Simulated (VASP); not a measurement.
## NbInSe2 under changes of volume

One of the cells (24.604 Å³/atom); the others are scaled copies at fixed shape and fractional positions:

```
In Nb Se
1.0
     3.48273    0.00000    0.00000
    -1.74137    3.01613    0.00000
     0.00000    0.00000    9.36921
In Nb Se
1 1 2
Direct
  0.66667 0.33333 0.00000
  0.00000 0.00000 0.50000
  0.66667 0.33333 0.32097
  0.66667 0.33333 0.67903
```

The cell comes from a database or a generator and needn't be the stable form of this composition.

| Quantity | Value |
| --- | --- |
| Program | VASP 6.6.1 |
| Functional | PBE |
| Potentials or basis | VASP PAW PBE potentials, release 64 (In_d, Nb_sv, Se) |
| Cutoff | 520 eV |
| k mesh | 9 × 9 × 3 |
| Occupations | fermi-dirac, width 0.05 eV |
| Spin | no spin polarisation |

| volume (Å³/atom) | energy over the lowest point (meV/atom) | pressure (GPa) | largest force (eV/Å) |
| --- | --- | --- | --- |
| 22.675 | 27.70 | 5.9 | 0.792 |
| 23.157 | ? | ? | ? |
| 23.640 | 3.52 | 2.1 | 0.239 |
| 24.604 | 0.00 | -1.0 | 0.228 |
| 25.087 | 4.81 | -2.3 | 0.434 |
| 25.569 | 13.45 | -3.5 | 0.625 |

Q: What does the run at 23.157 Å³/atom give?

A: Energy over the lowest point 12.78 meV/atom; pressure 3.9 GPa; largest force 0.504 eV/Å.

Worked out: A Birch-Murnaghan fit of order 3 (a polynomial in V^(-2/3)) to the other rows has its minimum at 24.30 Å³/atom with B0 = V·E''(V) = 75 GPa and B' = 3.9 at fixed shape and positions, which overstates the stiffness. It gives 12.78 meV/atom at 23.157 Å³/atom, against the run's 12.78, and -dE/dV = 4.0 GPa, against 3.9.

Energies are extrapolated to zero smearing.

Time and hardware: 6 timed runs behind this (PBE equation of state; inputs of 4 atoms) took 50 to 82 s of wall time each (median 74 s), on one MPI rank of Intel Xeon Platinum 8559C (Emerald Rapids). Launch command: `mpirun -np 1 vasp_std > vasp.out`. The hosts were shared with other jobs, which can slow a run.
